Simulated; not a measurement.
# TiB: restoring forces

Aim: deform TiB (atom 1 (Ti) moved by (0.046, 0.046, 0.046) Å) and compute stress, forces and field gradients with LAPW, PAW and all-electron datasets made for the crystal.

Computed with an electronic-structure code (DFT PBE, scalar-relativistic, unless a step's input says otherwise).

2 further runs of the same task are left out: 2 that didn't finish.

### Step 1. The starting structure

The structure is cubic, space group F-43m (No. 216). Conventional cell: a = 4.202 Å, b = 4.202 Å, c = 4.202 Å, α = 90.00°, β = 90.00°, γ = 90.00°. Around Ti (site symmetry -43m) lie 4 B at 1.82 Å. Around B (site symmetry -43m) lie 4 Ti at 1.82 Å.

Structure file:

```xyz
2
Lattice="0.0000 2.1010 2.1010 2.1010 0.0000 2.1010 2.1010 2.1010 0.0000" Properties=species:S:1:pos:R:3 pbc="T T T"
Ti    3.1515    3.1515    3.1515
B     0.0000    0.0000    0.0000
```

Atoms are numbered in the order of the input: Ti1, B2.

### Step 2. After the deformation

Space group F-43m before, R3m after.

### Step 3. All-electron LAPW

File input.yaml:

```yaml
crystal:
  lattice:
    - [0.0, 2.101, 2.101]
    - [2.101, 0.0, 2.101]
    - [2.101, 2.101, 0.0]
  atoms:
    - { symbol: Ti, position: [0.7609919086, 0.7609919086, 0.7609919086] }
    - { symbol: B, position: [0.0, 0.0, 0.0] }
kpoints:
  mp_grid: { grid: [17, 17, 17] }
scf:
  occupations: { method: fermi_dirac, width: 0.03 }
hamiltonian:
  xc: pbe
  pseudopotentials: { kind: all_electron, lapw: { basis_error: 0.001 } }
output:
  forces: true
  stress: true
  eigenvalues: true
```

What it wrote, cut to the lines that bear on the results:

```text
LAPW: plane waves up to 10.763 Å⁻¹, error target 1.0e-3 eV per atom; small_component_spin mean_spin; B in spheres of 0.734 Å, 5 of its electrons in bands, Dirac shells []; Ti in spheres of 1.005 Å, 20 of its electrons in bands, Dirac shells []
[...]
Pseudopotentials: kind: all_electron
Pseudopotential: Ti, LAPW, valence charge 20, Koelling and Harmon's equation, gaussian nucleus
Pseudopotential: B, LAPW, valence charge 5, Koelling and Harmon's equation, gaussian nucleus
Functional definition: PBE
[...]
Crystal: 2 atoms, lattice volume = 18.548 Å³
Basis set: ecut = 441.373952577207 eV, 387 PW (Γ), exchange–correlation at level 2
Bands: 17, of which v1, the nominal top of the filled ones, is band 13 counted from 1 (12 counted from 0)
Symmetry: 6 space group operations
Space group: R3m (ITA 160), of the structure as read, at distance tolerance 2.6e-5 Å
k-points: 489 of 4913 (time reversal used)
[...]
SCF iter   1: F=—  HF=-23906.345779 eV  |F-HF|=—  |Δ(HF+E_count)|=         —  Δρ=1.38e-1  dr2=4.13e0  ethr=1.65e-2  ⟨swp⟩=2.0  Hψ=55640  notcnv=0
[...]
the basis was enlarged: its passes take 280.1 KiB over the memory plan, 1 of 1 planned eigensolver slots
[...]
SCF iter   8: F=-23904.937457 eV  HF=-23904.937457 eV  |F-HF|=5.46e-11  |Δ(HF+E_count)|=   3.90e-8  Δρ=2.46e-6  dr2=5.15e-10  ethr=4.47e-10  ⟨swp⟩=3.0  Hψ=24236  notcnv=0
[...]
SCF converged after 8 iterations
Free energy (F): -23904.937457 eV
[...]
E sigma→0 (E₀):  -23904.936100 eV
Entropy (-TS):   -0.002715 eV (-1.358 meV/atom)
Fermi energy:    15.843150 eV
[...]
--- Forces (eV/Å), atoms counted from 1 ---
  atom   1  Ti    -1.19503504    -1.19503504    -1.19503504
  atom   2  B      1.19503830     1.19503830     1.19503830
[...]
--- Stress (GPa, compression-positive) ---
      120.194307      13.132112      13.132112
       13.132112     120.194307      13.132112
       13.132112      13.132112     120.194307
  P = ⅓ Tr σ = 120.1943 GPa (1201.943 kbar)
--- Band table (eV; the first three rows and the last of 489) ---
  k-point 0: bands = ["-512.3908", "-419.6873", "-419.6873", "-419.6605", "-155.2376", "-38.9638", "-15.1959", "-15.0634", "-15.0634", "6.8939", "13.7533", "13.9529", "13.9529", "19.1193", "19.1193", "27.7546", "28.1912"]
[...]
```

It took 2 min on 1 thread, shared host.

Result: pressure 120.19 GPa; no gap; largest force 2.070 eV/Å.

### Step 4. Frozen-core PAW

Changes to input.yaml since step 3:

```diff
@@ -14,3 +14,3 @@
   xc: pbe
-  pseudopotentials: { kind: all_electron, lapw: { basis_error: 0.001 } }
+  pseudopotentials: { kind: paw }
 output:
@@ -19 +19,2 @@
   eigenvalues: true
+  efg: { contact_densities: true }
```

What it wrote, cut to the lines that bear on the results:

```text
[...]
Pseudopotentials: kind: paw
Pseudopotential: Ti, paw, valence charge 12, recommended cutoff 420 eV (normal)
Pseudopotential: B, paw, valence charge 3, recommended cutoff 420 eV (normal)
[... 1 set-up line as earlier in the session ...]
[...]
Crystal: 2 atoms, lattice volume = 18.548 Å³
Basis set: ecut = 420 eV, 339 PW (Γ), exchange–correlation on 40×40×40 points (8 copies of the dense FFT grid, shifted against one another)
Bands: 12, of which v1, the nominal top of the filled ones, is band 8 counted from 1 (7 counted from 0)
[... 2 set-up lines as earlier in the session ...]
k-points: 489 of 4913 (time reversal used)
[...]
SCF iter   1: F=—  HF=-2651.003975 eV  |F-HF|=—  |Δ(HF+E_count)|=         —  Δρ=9.77e-3  dr2=1.71e-2  ethr=1.77e-3  ⟨swp⟩=4.8  Hψ=28925  notcnv=0
[...]
Fermi energy:    15.321720 eV
[...]
--- Forces (eV/Å), atoms counted from 1 ---
  atom   1  Ti    -1.19703213    -1.19703213    -1.19703213
  atom   2  B      1.19702464     1.19702464     1.19702464
[...]
--- Stress (GPa, compression-positive) ---
      120.213244      13.148764      13.148764
       13.148764     120.213244      13.148764
       13.148764      13.148764     120.213244
  P = ⅓ Tr σ = 120.2132 GPa (1202.132 kbar)
--- PAW observables at the nuclei: V_zz in 10²¹ V/m², potentials from the cell's mean, atoms counted from 1 ---
  atom   1  Ti V_zz =    +0.609724   η = 0.0000   by run symmetry: allowed
            electrostatic potential = -2535.974151 V   contact ρ = 56792.940796 e/Å³
  atom   2  B  V_zz =    +0.307191   η = 0.0000   by run symmetry: allowed
            electrostatic potential = -335.192417 V   contact ρ = 491.671876 e/Å³
--- Band table (eV; the first three rows and the last of 489) ---
  k-point 0: bands = ["-39.4843", "-15.7147", "-15.5817", "-15.5817", "6.3766", "13.2330", "13.4320", "13.4320", "18.5977", "18.5977", "27.2277", "27.6671"]
[...]
```

It took 16 s on 1 thread, shared host.

Result: pressure 120.21 GPa; no gap; largest force 2.073 eV/Å; Vzz Ti1 0.61 (η = 0.00), B2 0.31 (η = 0.00) (10²¹ V/m²).

### Step 5. Datasets made for this crystal

Changes to input.yaml since step 4:

```diff
@@ -14,3 +14,3 @@
   xc: pbe
-  pseudopotentials: { kind: paw }
+  pseudopotentials: { kind: all_electron, datasets: crystal }
 output:
```

What it wrote, cut to the lines that bear on the results:

```text
[...]
[... 1 set-up line as earlier in the session ...]
Pseudopotential: Ti, paw, valence charge 12, recommended cutoff 480 eV (normal), Koelling and Harmon's equation, gaussian nucleus
Pseudopotential: B, paw, valence charge 5, recommended cutoff 480 eV (normal), Koelling and Harmon's equation, gaussian nucleus
[... 1 set-up line as earlier in the session ...]
[...]
Crystal: 2 atoms, lattice volume = 18.548 Å³
Basis set: ecut = 480 eV, 459 PW (Γ), exchange–correlation on 48×48×48 points (8 copies of the dense FFT grid, shifted against one another)
Bands: 12, of which v1, the nominal top of the filled ones, is band 8 counted from 1 (7 counted from 0)
[... 2 set-up lines as earlier in the session ...]
k-points: 489 of 4913 (time reversal used)
[...]
  atom   1  Ti    -1.19531859    -1.19531859    -1.19531859
  atom   2  B      1.19534018     1.19534018     1.19534018
[...]
--- Stress (GPa, compression-positive) ---
      120.195671      13.134227      13.134227
       13.134227     120.195671      13.134227
       13.134227      13.134227     120.195671
  P = ⅓ Tr σ = 120.1957 GPa (1201.957 kbar)
  It holds what live shells' own plane waves past their cutoff add
--- PAW observables at the nuclei: V_zz in 10²¹ V/m², potentials from the cell's mean, atoms counted from 1 ---
  atom   1  Ti V_zz =    +0.515131   η = 0.0000   by run symmetry: allowed
            electrostatic potential = -2535.854600 V   contact ρ = 56840.235607 e/Å³
  atom   2  B  V_zz =    +0.312763   η = 0.0000   by run symmetry: allowed
            electrostatic potential = -334.898455 V   contact ρ = 491.712752 e/Å³
--- Band table (eV; the first three rows and the last of 489) ---
  k-point 0: bands = ["-38.9638", "-15.1960", "-15.0635", "-15.0635", "6.8939", "13.7532", "13.9529", "13.9529", "19.1191", "19.1191"]
[...]
```

Wall time 68 s (1 thread, shared host).

Result: pressure 120.20 GPa; no gap; largest force 2.070 eV/Å; Vzz Ti1 0.52 (η = 0.00), B2 0.31 (η = 0.00) (10²¹ V/m²).

### Step 6. Stress and forces compared

Stress (GPa, compression positive):

```tsv
method	xx	yy	zz	yz	xz	xy
LAPW	120.19	120.19	120.19	13.13	13.13	13.13
PAW	120.21	120.21	120.21	13.15	13.15	13.15
crystal datasets	120.20	120.20	120.20	13.13	13.13	13.13
```

Forces (eV/Å):

```tsv
atom	LAPW x	LAPW y	LAPW z	PAW x	PAW y	PAW z	crystal datasets x	crystal datasets y	crystal datasets z
Ti1	-1.195	-1.195	-1.195	-1.197	-1.197	-1.197	-1.195	-1.195	-1.195
B2	1.195	1.195	1.195	1.197	1.197	1.197	1.195	1.195	1.195
```

| method | pressure (GPa) | largest force (eV/Å) | Vzz Ti1 (10²¹ V/m²) | Vzz B2 (10²¹ V/m²) | SCF cycles, all passes | time |
| --- | --- | --- | --- | --- | --- | --- |
| LAPW | 120.19 | 2.070 | – | – | 8 | 2 min |
| PAW | 120.21 | 2.073 | 0.61 | 0.31 | 6 | 16 s |
| crystal datasets | 120.20 | 2.070 | 0.52 | 0.31 | 8 | 68 s |

### Step 7. Summary of results

```
                                 quantity                                                 value
                                 pressure  LAPW 120.19, PAW 120.21, crystal datasets 120.20 GPa
largest shear or deviatoric stress (LAPW)                                             13.13 GPa
              force on Ti1 along the move                                           -2.070 eV/Å
```

Ti1 feels a force against its move, a stiffness of 25.87 eV/Å² with all periodic images moving together. No run of the undeformed cell stands beside it, so the pressure holds what the given cell had before the change. PAW: stress within 0.02 GPa of LAPW, forces within 2 meV/Å. Crystal datasets: stress within 0.01 GPa of LAPW, forces within 1 meV/Å.
